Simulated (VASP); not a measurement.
Input of a VASP 6.6.1 run:

The input INCAR:

```
SYSTEM = TbO2
PREC = Accurate ; ENCUT = 900
EDIFF = 1E-8 ; ISMEAR = 0
SIGMA = 0.05 ; LREAL = .FALSE.
LASPH = .TRUE. ; NELM = 100
ALGO = Normal ; ISIF = 2
LWAVE = .FALSE. ; LCHARG = .FALSE.
ISPIN = 2 ; MAGMOM = 6 0 0
LORBIT = 11 ; LMAXMIX = 6
GGA = CA ; ADDGRID = .FALSE.
```

Contents of KPOINTS:

```
regular mesh
0
G
  11 11 11
  0 0 0
```

File POSCAR:

```
TbO2
1.0
    0.0000000000      2.6100000000      2.6100000000
    2.6100000000      0.0000000000      2.6100000000
    2.6100000000      2.6100000000      0.0000000000
Tb O
1 2
Direct
    0.0000000000      0.0000000000      0.0000000000
    0.7500000000      0.7500000000      0.7500000000
    0.2500000000      0.2500000000      0.2500000000
```

Potentials or basis: VASP PAW PBE potentials, release 64 (Tb, O).

Run with:

```console
$ cat potpaw_PBE.64/Tb/POTCAR potpaw_PBE.64/O/POTCAR > POTCAR
$ mpirun -np 1 vasp_std > vasp.out
```

(1) Predict the site moments.

(2) Predict the net moment.

Answers

(1) Tb +6.17; O +0.31 μB.

(2) 7.00 μB per cell.

Caveat: the magnetic or orbital state may not be the lowest.

The LDA single point behind this (3 atoms in its input) took 12 min on one MPI rank of Intel Xeon Platinum 8488C (Sapphire Rapids). The host was shared with other jobs.
